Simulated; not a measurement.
# Hf (P6_3/mmc): relaxation of cell and atoms with PBEsol

Aim: the relaxation of cell and atoms of Hf with PBEsol.

Program: an electronic-structure code. These are calculated values, not measurements. Logs are shortened: lines on timing, memory, paths and dates and some standing lists are left out, and cuts for length are marked.

### Step 1. The crystal as given

The structure is hexagonal, space group P6_3/mmc (No. 194). Conventional cell: a = 3.197 Å, b = 3.197 Å, c = 5.058 Å, α = 90.00°, β = 90.00°, γ = 120.00°. Around Hf (site symmetry -6m2) lie 12 Hf at 3.13 to 3.20 Å.

### Step 2. Relaxation of cell and atoms, PBEsol, target pressure 30 GPa, at which the enthalpy is minimised

input.yaml

```yaml
crystal:
  lattice:
    - [3.1967, 0.0, 0.0]
    - [-1.59835, 2.7684234083, 0.0]
    - [0.0, 0.0, 5.0578]
  atoms:
    - { symbol: Hf, position: [0.6666666667, 0.3333333333, 0.75] }
    - { symbol: Hf, position: [0.3333333333, 0.6666666667, 0.25] }
hamiltonian:
  xc: pbesol
  pseudopotentials: { kind: paw }
kpoints:
  mp_grid: { grid: [10, 10, 5] }
scf:
  occupations: { method: fermi_dirac, width: 0.05 }
output:
  forces: true
  stress: true
  eigenvalues: true
relax:
  f_tol: 0.01
  max_steps: 40
  cell: { stress_tol: 0.05, p_target: 30.0 }
```

Potentials or basis: built-in PAW.

Started as:

```bash
> dft run input.yaml --threads 2 --pin off --max-ram 5632MiB --backend cpu --events-out ev --progress --plain --runs-dir out
```

What it wrote:

```text
Warning: RAYON_NUM_THREADS=2 ignored (pool sized by the plan → 2); use --threads N
Engine: dft, x86_64-unknown-linux-gnu
Pseudopotentials: kind: paw
Pseudopotential: Hf, paw, valence charge 26, recommended cutoff 420 eV (normal), Hf.paw
Functional definition: PBEsol
  exchange = pbesol_x
  correlation = pbesol_c
Crystal: 2 atoms, lattice volume = 44.761 Å³
Basis set: ecut = 420 eV, 881 PW (Γ), exchange–correlation on 48×48×72 points (8 copies of the dense FFT grid, shifted against one another)
Bands: 32, of which v1, the nominal top of the filled ones, is band 26 counted from 1 (25 counted from 0)
Symmetry: 24 space group operations
Space group: P63/mmc (ITA 194), of the structure as read, at distance tolerance 3.6e-5 Å
k-points: 42 of 500
Non-local potential: Hf, projectors of the file, l = 0: 3, l = 1: 2, l = 2: 2, l = 3: 3
PAW form: soft (Blöchl's): semilocal exchange-correlation on the pseudo side does not see the compensation charge
PAW frozen core: Hf, regenerated for the run's functional, and the local potential with it (the file was generated under x = pbe(κ = 0.804, μ = 0.2195149727645171), c = pbe(β = 0.06672455060314922))
PAW one-centre angular grid: Hf, 590 points (default); XC on 64 Gauss nodes
Initial density: superposition of atomic densities (neutral atoms: chi_scale 0, normalization atom), corrected by the library's trained network
Initial wavefunctions: pseudopotential atomic-orbital guess
Functional: x = pbesol(κ = 0.804, μ = 0.12345679012345678), c = pbesol(β = 0.046)
SCF iter   1: F=—  HF=-31196.037117 eV  |F-HF|=—  |Δ(HF+E_count)|=         —  Δρ=2.94e-3  dr2=1.58e-3  ethr=1.77e-3  ⟨swp⟩=4.8  Hψ=4482  notcnv=0
preconditioner: auto → Kerker (q_TF=auto, 2.797 Å⁻¹)  [metal: Δε(μ)=0.138 eV  Ē_g=17.506 eV  σ=0.050 eV  W_gap=0.45  n_scr=22 (ndim 8)  ℏωp=38.5 eV  f_vac=0.000  D(μ)=1.26/eV (n_scr^D=2)]
SCF iter   2: F=—  HF=-31196.037557 eV  |F-HF|=—  |Δ(HF+E_count)|=   4.41e-4  Δρ=1.71e-3  dr2=5.04e-4  ethr=3.04e-6  ⟨swp⟩=2.1  Hψ=2662  notcnv=0
SCF iter   3: F=—  HF=-31196.037769 eV  |F-HF|=—  |Δ(HF+E_count)|=   2.11e-4  Δρ=5.94e-4  dr2=1.03e-4  ethr=9.70e-7  ⟨swp⟩=2.2  Hψ=2204  notcnv=0
SCF iter   4: F=—  HF=-31196.037745 eV  |F-HF|=—  |Δ(HF+E_count)|=   2.40e-5  Δρ=1.46e-4  dr2=6.97e-6  ethr=1.98e-7  ⟨swp⟩=2.0  Hψ=2407  notcnv=0  defer=1
SCF iter   5: F=—  HF=-31196.037758 eV  |F-HF|=—  |Δ(HF+E_count)|=   1.31e-5  Δρ=2.65e-5  dr2=2.12e-7  ethr=1.34e-8  ⟨swp⟩=2.1  Hψ=2428  notcnv=0  defer=1
SCF iter   6: F=-31196.037758 eV  HF=-31196.037758 eV  |F-HF|=4.14e-8  |Δ(HF+E_count)|=   6.49e-8  Δρ=1.41e-5  dr2=5.84e-8  ethr=1.92e-10  ⟨swp⟩=6.2  Hψ=6143  notcnv=0
SCF 1 converged in 6 iterations: F = -31196.037758 eV  dr2 = 5.84e-8
relax step   1: F+E_penalty+E_count = -31196.03775780 eV  Δ(F+E_penalty+E_count) = +0.000e0 eV  max|allowed force component| = 2.961e-16 eV/Å  Δτ_max = 0.0000 Å  P = -3.919 GPa  Ω = 44.761 Å³  (6 SCF iters, dr2 threshold 1.00e-7 eV, accepted)
Crystal: 2 atoms, lattice volume = 38.511 Å³
Basis set: ecut = 420 eV, 749 PW (Γ), exchange–correlation on 48×48×72 points (8 copies of the dense FFT grid, shifted against one another)
Initial density: handed on by an earlier stage of this run
Initial wavefunctions: those handed on with the density
iter 1 solved again at ethr=5.68e-6 eV; its pass at ethr=3.10e-3 eV (dr2=2.95e-3 eV) is discarded
SCF iter   1: F=—  HF=-31195.852185 eV  |F-HF|=—  |Δ(HF+E_count)|=         —  Δρ=4.46e-3  dr2=3.46e-3  ethr=5.68e-6  ⟨swp⟩=2.1  Hψ=7281  notcnv=0
preconditioner: auto → Resta (q_TF=auto, 2.868 Å⁻¹)  ε∞=6.5  [insulator: Δε(μ)=0.159 eV  Ē_g=17.598 eV  σ=0.050 eV  W_gap=0.54  n_scr=22 (ndim 8)  ℏωp=41.5 eV  f_vac=0.000  D(μ)=0.78/eV (n_scr^D=2)  ε∞_Penn≈6.5]
SCF iter   2: F=—  HF=-31195.851026 eV  |F-HF|=—  |Δ(HF+E_count)|=   1.16e-3  Δρ=1.74e-3  dr2=5.66e-4  ethr=5.68e-6  ⟨swp⟩=2.0  Hψ=2435  notcnv=0
SCF iter   3: F=—  HF=-31195.851103 eV  |F-HF|=—  |Δ(HF+E_count)|=   7.70e-5  Δρ=1.02e-3  dr2=2.08e-4  ethr=1.09e-6  ⟨swp⟩=2.0  Hψ=2308  notcnv=0
SCF iter   4: F=—  HF=-31195.851251 eV  |F-HF|=—  |Δ(HF+E_count)|=   1.48e-4  Δρ=3.55e-4  dr2=3.50e-5  ethr=3.99e-7  ⟨swp⟩=2.0  Hψ=2428  notcnv=0  defer=1
SCF iter   5: F=—  HF=-31195.851225 eV  |F-HF|=—  |Δ(HF+E_count)|=   2.57e-5  Δρ=3.96e-5  dr2=5.39e-7  ethr=6.73e-8  ⟨swp⟩=2.0  Hψ=2428  notcnv=0  defer=1
[... 38 lines left out ...]
SCF iter   2: F=—  HF=-31195.451301 eV  |F-HF|=—  |Δ(HF+E_count)|=   9.72e-6  Δρ=3.34e-5  dr2=3.26e-7  ethr=1.20e-9  ⟨swp⟩=2.2  Hψ=2108  notcnv=0
SCF iter   3: F=—  HF=-31195.451301 eV  |F-HF|=—  |Δ(HF+E_count)|=   4.97e-8  Δρ=1.32e-5  dr2=6.32e-8  ethr=6.28e-10  ⟨swp⟩=2.0  Hψ=2020  notcnv=0
SCF iter   4: F=-31195.451301 eV  HF=-31195.451301 eV  |F-HF|=2.26e-9  |Δ(HF+E_count)|=   4.35e-8  Δρ=5.06e-6  dr2=4.03e-9  ethr=1.90e-11  ⟨swp⟩=3.1  Hψ=6077  notcnv=0
SCF 6 converged in 4 iterations: F = -31195.451301 eV  dr2 = 4.03e-9
relax step   6: F+E_penalty+E_count = -31195.45130053 eV  Δ(F+E_penalty+E_count) = +8.293e-4 eV  max|allowed force component| = 2.776e-16 eV/Å  Δτ_max = 0.0000 Å  P = +30.001 GPa  Ω = 35.655 Å³  energy of the carried Pulay correction = +2.770e-3 eV  (4 SCF iters, dr2 threshold 9.87e-9 eV, accepted)
Basis set: ecut = 420 eV, 687 PW (Γ), exchange–correlation on 40×40×64 points (8 copies of the dense FFT grid, shifted against one another)
Initial wavefunctions: pseudopotential atomic-orbital guess (no wavefunctions were taken with the density)
iter 1 solved again at ethr=3.75e-9 eV; its pass at ethr=3.10e-3 eV (dr2=1.95e-6 eV) is discarded
SCF iter   1: F=—  HF=-31195.449345 eV  |F-HF|=—  |Δ(HF+E_count)|=         —  Δρ=1.93e-4  dr2=1.52e-6  ethr=3.75e-9  ⟨swp⟩=5.6  Hψ=10842  notcnv=0
SCF iter   2: F=—  HF=-31195.449340 eV  |F-HF|=—  |Δ(HF+E_count)|=   5.24e-6  Δρ=1.70e-4  dr2=5.13e-6  ethr=2.91e-9  ⟨swp⟩=3.5  Hψ=3159  notcnv=0
SCF iter   3: F=—  HF=-31195.449339 eV  |F-HF|=—  |Δ(HF+E_count)|=   1.31e-6  Δρ=9.21e-5  dr2=1.25e-6  ethr=2.91e-9  ⟨swp⟩=2.5  Hψ=2470  notcnv=0
SCF iter   4: F=—  HF=-31195.449339 eV  |F-HF|=—  |Δ(HF+E_count)|=   1.65e-7  Δρ=1.51e-5  dr2=4.66e-8  ethr=2.41e-9  ⟨swp⟩=3.0  Hψ=2433  notcnv=0
SCF iter   5: F=—  HF=-31195.449339 eV  |F-HF|=—  |Δ(HF+E_count)|=   3.76e-9  Δρ=2.55e-6  dr2=9.23e-10  ethr=8.96e-11  ⟨swp⟩=2.1  Hψ=2454  notcnv=0
SCF iter   6: F=—  HF=-31195.449339 eV  |F-HF|=—  |Δ(HF+E_count)|=  6.98e-10  Δρ=3.45e-7  dr2=2.02e-11  ethr=1.00e-12  ⟨swp⟩=8.1  Hψ=10108  notcnv=0
SCF iter   7: F=-31195.449339 eV  HF=-31195.449339 eV  |F-HF|=3.64e-12  |Δ(HF+E_count)|=  3.64e-12  Δρ=5.28e-8  dr2=8.91e-13  ethr=1.00e-12  ⟨swp⟩=6.6  Hψ=6998  notcnv=0
SCF 7 converged in 7 iterations: F = -31195.449339 eV  dr2 = 8.91e-13
relax step   7: F+E_penalty+E_count = -31195.44933867 eV  Δ(F+E_penalty+E_count) = +1.962e-3 eV  max|allowed force component| = 2.961e-16 eV/Å  Δτ_max = 0.0000 Å  P = +29.968 GPa  Ω = 35.655 Å³  stress off target by 3.54e-2 GPa  SCF on the basis re-selected at this cell (its energy is not comparable with the rows above)  (7 SCF iters)
basis re-selected at this cell: Δ(F+E_penalty+E_count) = +1.962e-3 eV, ΔP = -0.032 GPa vs the last step (what re-selecting the basis moved, of the pressure what is left beyond the Pulay correction that the steps carried, after the strain that the cell walked since its last selection, with what the two solves' SCF thresholds leave and, on support functions, any second-order correction that the steps lacked; it is no measure of the basis error at this ecutwfc). The dense FFT grid was sized anew with the basis: this SCF ran on 20×20×32 points, the steps before it on 24×24×36, so part of this shift can come from that change (see relax.cell in the input reference). This SCF's stress stands 3.54e-2 GPa from its target on what of the cell is left free (relax.cell.stress_tol is 5.00e-2 GPa) and its largest allowed force component is 2.96e-16 eV/Å (relax.f_tol is 1.00e-2 eV/Å): within both
SCF converged after 7 iterations
Free energy (F): -31195.449339 eV
Harris-Foulkes:  -31195.449339 eV  (|F-HF|=3.64e-12)
Internal energy: -31195.439091 eV  (E = F + TS)
E sigma→0 (E₀):  -31195.444215 eV
Entropy (-TS):   -0.010247 eV (-5.124 meV/atom)
Fermi energy:    25.225507 eV
--- Per-component energies (eV) ---
  E_band       = 369.477340
  E_kinetic    = 869.393690
  E_local      = -8907.397799  (includes V_loc(G=0)·N_el)
  E_nonlocal   = -2474.923082
  E_hartree    = 4299.024703
  E_xc         = -602.942883
  E_vxc        = -541.645616  (∫ρ·V_xc dr)
  E_paw        = -13619.872160  (= ΣΔE_a)
  E_vpaw       = 2826.000747  (= ΣTr[D̂ρ^β])
  E_aug_tail   = -0.000003  (compensation charges beyond the density's cutoff)
  E_ewald      = -10761.223741
  E_core_change = 2.502183  (= ΣΔE_core)
  E_smearing   = -0.010247  (= −TS)
  E_closure    = -0.000000  (closes the sum)
  Σ components = -31195.449339   (vs F -31195.449339, Δ=0.00e0)
--- Forces (eV/Å), atoms counted from 1 ---
  atom   1  Hf    -0.00000000     0.00000000    -0.00000000
  atom   2  Hf     0.00000000    -0.00000000     0.00000000
  max |Σ_I F_I| component: 3.70e-17 eV/Å
--- Stress (GPa, compression-positive) ---
       29.964564       0.000000      -0.000000
        0.000000      29.964564       0.000000
       -0.000000       0.000000      29.975912
  P = ⅓ Tr σ = 29.9683 GPa (299.683 kbar)
--- Band table (eV; the first three rows and the last of 42) ---
  k-point 0: bands = ["-36.2238", "-36.0387", "-5.9184", "-4.4088", "-4.4088", "-4.1693", "-4.1693", "-4.1658", "13.8612", "13.8979", "13.9125", "13.9287", "13.9287", "13.9406", "13.9406", "13.9547", "13.9547", "13.9699", "14.0100", "14.0100", "14.0696", "14.0758", "17.1466", "20.7129", "26.3922", "26.3922", "26.6028", "26.8672", "27.4561", "27.4561", "28.4124", "28.4124"]
  k-point 1: bands = ["-36.2064", "-36.0566", "-5.7673", "-4.3863", "-4.3863", "-4.3526", "-4.1925", "-4.1925", "13.8590", "13.9017", "13.9088", "13.9088", "13.9110", "13.9370", "13.9370", "13.9676", "13.9706", "13.9706", "14.0198", "14.0198", "14.0702", "14.0752", "17.6179", "20.6568", "26.1246", "26.2063", "26.2063", "26.2372", "27.1073", "27.1073", "29.1037", "29.1037"]
  k-point 2: bands = ["-36.1606", "-36.1034", "-5.3577", "-4.8193", "-4.3269", "-4.3269", "-4.2530", "-4.2530", "13.8636", "13.8802", "13.9011", "13.9011", "13.9122", "13.9122", "13.9352", "13.9564", "14.0039", "14.0039", "14.0225", "14.0225", "14.0717", "14.0736", "18.8270", "20.1089", "25.2603", "25.5010", "26.1523", "26.1523", "26.5035", "26.5035", "30.5075", "30.5075"]
  k-point 41: bands = ["-36.0192", "-36.0119", "-5.5455", "-5.5283", "-5.1709", "-5.0170", "-4.5047", "-4.4531", "13.9095", "13.9236", "13.9283", "13.9341", "13.9374", "13.9433", "13.9533", "13.9555", "13.9665", "13.9716", "13.9730", "13.9842", "14.0326", "14.0330", "22.5881", "22.6757", "23.7475", "23.7798", "25.1963", "25.4777", "27.6588", "28.6574", "31.6460", "32.1674"]
--- Relaxed structure (6 steps of the walk, 6 accepted, 1 SCFs on fresh bases) ---
  F+E_penalty+E_count = -31195.44933867 eV   max|allowed force component| = 2.961e-16 eV/Å   (the final SCF, on the basis selected at the relaxed cell)
  cell:  # Å, volume = 35.6554 Å³
    - [2.951739647621471, -5.779928020108571e-35, -2.3119712080434284e-34]
    - [-1.4758698238107355, 2.556281520197921, -7.291980516213748e-18]
    - [-3.6579872918931993e-34, -1.3322159805642593e-17, 4.725402746284588]
  atoms:
    - { symbol: Hf, position: [0.6666666666666666, 0.3333333333333333, 0.7500000000000001] }
    - { symbol: Hf, position: [0.3333333333333333, 0.6666666666666666, 0.25000000000000006] }
```

It took 18 s on 2 threads of Intel Xeon Platinum 8488C (Sapphire Rapids), shared host; peak memory 0.4 GiB.

Results:

```
Free energy                                            : -31195.4493 eV
Relaxed volume                                         : 17.83 Å³/atom
Relaxed cell                                           : a = 2.952 Å, b = 2.952 Å, c = 4.725 Å, α = 90.00°, β = 90.00°, γ = 120.00°
Space group after relaxing (to 0.05 Å)                 : P6_3/mmc (No. 194)
Energy change on relaxing (the enthalpy is what falls) : +294.2 meV/atom
Ionic steps                                            : 7
Pressure after relaxing                                : 30.0 GPa
Band gap on the k mesh                                 : none (metal or under the smearing width)
```

Step by step:
```
step  energy change (eV)  largest force (eV/Å)  volume (Å³)
   1              0.0000                0.0000        44.76
   2              0.1865                0.0000        38.51
   3              0.7223                0.0000        34.98
   4              0.5774                0.0000        35.70
   5              0.5856                0.0000        35.66
   6              0.5865                0.0000        35.66
   7              0.5884                0.0000        35.66
```

Final structure:
```xyz
2
Lattice="2.9517 0.0000 0.0000 -1.4759 2.5563 0.0000 0.0000 0.0000 4.7254" Properties=species:S:1:pos:R:3 pbc="T T T"
Hf    1.4759    0.8521    3.5441
Hf    0.0000    1.7042    1.1814
```

Caveat: the volume moved by over 15 %; the plane-wave basis is chosen anew once the cell has moved, so the energies of steps on either side of that aren't comparable; the PAW data sets come from PBE, with cores solved anew for the run's functional, which leaves a small shift of forces and pressure. Spin-orbit coupling is left out, which matters for the levels of Hf.
